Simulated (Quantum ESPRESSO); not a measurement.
The system is GaN.

```
Ga N
1.0
     0.00000   -2.25350   -2.25350
     0.00000    2.25350   -2.25350
     4.50700    0.00000    0.00000
Ga N
2 2
Direct
  0.48020 0.48633 0.48173
  0.98020 0.98633 0.98173
  0.98020 0.48633 0.23173
  0.55940 0.04101 0.80480
```

The cell comes from a database or a generator and needn't be the stable form of this composition.

- Program: Quantum ESPRESSO 7.5
- Task: relaxation of the atoms
- Functional: PBE
- Dispersion: D3
- Potentials or basis: GBRV 1.5 PBEsol
- Cutoff: 612 eV
- Density cutoff: 4898 eV
- k mesh: 4 × 4 × 3
- Occupations: gaussian, width 0.2 eV
- Spin: no spin polarisation

At the start: volume 11.44 Å³/atom.

Where does the relaxation end?

Over 11 steps the energy falls by 570.8 meV/atom; space group F-43m (No. 216, to 0.05 Å).

Step by step:
| step | energy change (eV) | largest force (eV/Å) |
| --- | --- | --- |
| 1 | 0.0000 | 13.9854 |
| 2 | -1.7926 | 3.0005 |
| 3 | -2.0470 | 1.8867 |
| 4 | -2.2210 | 0.9087 |
| 5 | -2.2608 | 0.4889 |
| 6 | -2.2689 | 0.2619 |
| 7 | -2.2772 | 0.1908 |
| 8 | -2.2817 | 0.1744 |
| 9 | -2.2829 | 0.0941 |
| 10 | -2.2831 | 0.0249 |
| 11 | -2.2832 | 0.0050 |

Final structure:
```
CELL_PARAMETERS angstrom
0.00000 -2.25350 -2.25350
0.00000 2.25350 -2.25350
4.50700 0.00000 0.00000
ATOMIC_POSITIONS crystal
Ga 0.50003 0.50000 0.50002
Ga 0.99992 0.00005 0.99998
N 0.00004 0.50003 0.24999
N 0.50000 0.99992 0.75001
```

Caveat: the k mesh is coarse (spacing up to 0.49 Å⁻¹), so the values aren't converged; the potentials were made for another functional, which shifts forces and pressure.

Timing: the PBE+D3 relaxation behind this (4 atoms in its input) took 2.6 min of wall time on one thread of Intel Xeon Platinum 8488C (Sapphire Rapids). Command: `OMP_NUM_THREADS=1 pw.x -in pw.in > pw.out`. The host was shared, so the time is rough.
